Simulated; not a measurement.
Crystal: CuO.

```
CELL_PARAMETERS angstrom
2.87950 0.00000 0.00000
0.03907 2.87928 0.00000
0.01750 0.01724 5.17634
ATOMIC_POSITIONS crystal
Cu 0.98699 0.50655 0.99987
Cu 0.48639 0.00099 0.50254
O 0.99593 0.99062 0.74703
O 0.00004 0.99172 0.25001
```

The cell comes from a database or a generator and needn't be the stable form of this composition.

The cell isn't the ideal one: atoms moved at random, drawn with an rms of 0.05 Å.

A run of the program on this cell left the log below. Logs are shortened: lines on timing, memory, paths and dates and some standing lists are left out, and cuts for length are marked.

```text
Warning: RAYON_NUM_THREADS=2 ignored (pool sized by the plan → 2); use --threads N
Cu: projections on atomic orbitals take those of the free atom 1s2 2s2 2p6 3s2 3p6 3d10 4s1, of charge +0.00 (hamiltonian.pseudopotentials.projection_atoms)
O: projections on atomic orbitals take those of the free atom 1s2 2s2 2p4, of charge +0.00 (hamiltonian.pseudopotentials.projection_atoms)
LAPW: plane waves up to 11.085 Å⁻¹, error target 1.0e-3 eV per atom; small_component_spin mean_spin; O in spheres of 0.848 Å, 8 of its electrons in bands, Dirac shells []; Cu in spheres of 1.046 Å, 19 of its electrons in bands, Dirac shells [] (how accurate: hamiltonian.pseudopotentials.lapw.basis_error, Limitations)
Engine: dft, aarch64-unknown-linux-gnu
Pseudopotentials: kind: all_electron
Pseudopotential: Cu, LAPW, valence charge 19, lapw/all_electron/scalar/gaussian/Cu, Koelling and Harmon's equation, gaussian nucleus
Pseudopotential: O, LAPW, valence charge 8, lapw/all_electron/scalar/gaussian/O, Koelling and Harmon's equation, gaussian nucleus
Functional definition: PBE
  parameter kappa = 0.804
  parameter beta = 0.06672455060314922
  exchange = pbe_x(kappa = kappa, mu = beta*pi^2/3)
  correlation = pbe_c(beta = beta)
Crystal: 4 atoms, lattice volume = 42.916 Å³
Basis set: ecut = 468.1852961683988 eV, 983 PW (Γ), exchange–correlation at level 2
Bands: 33, of which v1, the nominal top of the filled ones, is band 27 counted from 1 (26 counted from 0)
Symmetry: 1 space group operations
Space group: P1 (ITA 1), of the structure as read, at distance tolerance 3.5e-5 Å
k-points: 203 of 405 (time reversal used)
Non-local potential: Cu, projectors of the file, none
Non-local potential: O, projectors of the file, none
Initial density: superposition of atomic densities (chi_scale 0.1, normalization cell, long waves kept (reshape's long-wave potential 0.01 eV rms))
[... 23 lines left out ...]
SCF converged after 16 iterations
Free energy (F): -94162.633538 eV
Harris-Foulkes:  -94162.633538 eV  (|F-HF|=3.23e-9)
Internal energy: -94162.614010 eV  (E = F + TS)
E sigma→0 (E₀):  -94162.623774 eV
Entropy (-TS):   -0.019528 eV (-4.882 meV/atom)
Fermi energy:    11.381555 eV
--- Per-component energies (eV) ---
  E_band       = -2888.549454
  E_kinetic    = 95708.621831
  E_xc         = -4143.944194
  E_electrostatic = -185727.291647  (all electrons and nuclei)
  E_smearing   = -0.019528  (= −TS)
  E_closure    = 0.000000  (closes the sum)
  E_atoms      = -94142.871920  (free atoms, spherical and without spin; not in F)
  Σ components = -94162.633538   (vs F -94162.633538, Δ=0.00e0)
  Basis errors (estimates in eV, not in F): energy 4.3e-4 per atom: plane waves 4.0e-4 (2.4e-4 summed), levels above the bands 2.8e-99, relativity 1.0e-7, radial functions 3.8e-5, core shells 1.5e-8; eigenvalues (radial functions only) 3.9e-6; not estimated: angular momenta, meshes, grids; target (lapw.basis_error) 1.0e-3; muffin-tin radii O 0.848 Å, Cu 1.046 Å
--- Forces (eV/Å), atoms counted from 1 ---
  atom   1  Cu     0.11811182    -0.66551239    -0.01060110
  atom   2  Cu     0.53373245    -0.10853363    -0.32459001
  atom   3  O     -0.33658133     0.40537189     0.28881649
  atom   4  O     -0.31526878     0.36867473     0.04637799
  max |Σ_I F_I| component: 5.83e-6 eV/Å
--- Stress (GPa, compression-positive) ---
        6.918099       0.082771      -0.098946
        0.082771       6.337892      -0.233231
       -0.098946      -0.233231       5.136493
  P = ⅓ Tr σ = 6.1308 GPa (61.308 kbar)
--- Band table (eV; the first three rows and the last of 203) ---
  k-point 0: bands = ["-495.4205", "-495.3804", "-101.4509", "-101.4018", "-58.9383", "-58.9033", "-58.8825", "-58.8490", "-58.6229", "-58.5887", "-8.6744", "-7.3622", "2.9623", "5.7616", "5.8667", "7.4612", "7.7395", "7.8524", "8.0534", "8.2633", "8.5506", "8.9179", "8.9615", "8.9789", "9.0428", "9.3548", "12.0288", "12.0916", "12.8500", "17.5579", "18.6888", "24.9767", "26.1521"]
  k-point 1: bands = ["-495.4205", "-495.3804", "-101.4509", "-101.4018", "-58.9383", "-58.9032", "-58.8825", "-58.8491", "-58.6229", "-58.5887", "-8.5698", "-7.5126", "3.3465", "5.7765", "5.8838", "7.2145", "7.6171", "7.6547", "7.7076", "7.9634", "8.7793", "8.9547", "9.0329", "9.1798", "9.2912", "9.3343", "11.8629", "11.9231", "13.3622", "16.6247", "19.9375", "25.0895", "25.6682"]
  k-point 2: bands = ["-495.4205", "-495.3804", "-101.4509", "-101.4018", "-58.9383", "-58.9032", "-58.8825", "-58.8492", "-58.6229", "-58.5887", "-8.2828", "-7.8714", "4.3785", "5.6759", "5.8739", "6.0264", "7.4210", "7.4378", "7.7537", "7.8845", "8.9057", "8.9700", "9.0160", "9.0596", "9.7427", "9.7641", "11.5289", "11.5911", "14.3904", "15.4882", "21.8952", "23.9757", "25.4419"]
  k-point 202: bands = ["-495.4205", "-495.3804", "-101.4500", "-101.4011", "-58.9527", "-58.9013", "-58.8833", "-58.8481", "-58.6234", "-58.6006", "-7.9079", "-7.2297", "4.2172", "4.3945", "5.5111", "5.8514", "6.8906", "7.2139", "8.1863", "8.6572", "8.7011", "8.8789", "9.0554", "9.3032", "9.5144", "9.8187", "11.2604", "11.8532", "15.2953", "17.0072", "19.1485", "22.0543", "22.9710"]
--- Löwdin populations: 4 sites ---
  site symbol       q [e]
     0     Cu     27.9943
     1     Cu     27.9825
     2      O      8.9019
     3      O      8.8991
  spilling = 0.003003 (of n_electrons = 74.000000)
```

Q: What input gives this log?

A: Single point with PBE, no spin polarisation. The files as run (others can give the same):

input.yaml
```yaml
crystal:
  lattice:
    - [2.8795009639, 0.0, 0.0]
    - [0.039072758, 2.8792794796, 0.0]
    - [0.0174953863, 0.0172449008, 5.1763391994]
  atoms:
    - { symbol: Cu, position: [-0.01301, 0.506555, -0.000129] }
    - { symbol: Cu, position: [0.486387, 0.000991, 0.502537] }
    - { symbol: O, position: [0.995926, -0.009379, 0.747028] }
    - { symbol: O, position: [3.9e-05, 0.991715, 0.250013] }
kpoints:
  mp_grid: { grid: [9, 9, 5] }
scf:
  occupations: { method: fermi_dirac, width: 0.05 }
hamiltonian:
  xc: pbe
  pseudopotentials: { kind: all_electron, lapw: { basis_error: 0.001 } }
output:
  forces: true
  stress: true
  eigenvalues: true
  populations: true
```

Potentials or basis: all-electron LAPW, scalar-relativistic.
The run is started by
```console
$ dft run input.yaml --threads 2 --pin off --max-ram 6144MiB --backend cpu --events-out ev --progress --plain --runs-dir out
```

Caveat: the run has no spin polarisation; semilocal functionals often make such compounds metallic where correlation or magnetic order opens a gap, which also shifts bond lengths.

Timing: the PBE single point behind this (4 atoms in its input) took 2.9 min (wall time) on 2 threads of Arm Neoverse V2, with a peak memory of 1.1 GiB. The host was shared with other jobs. The program was a development build.
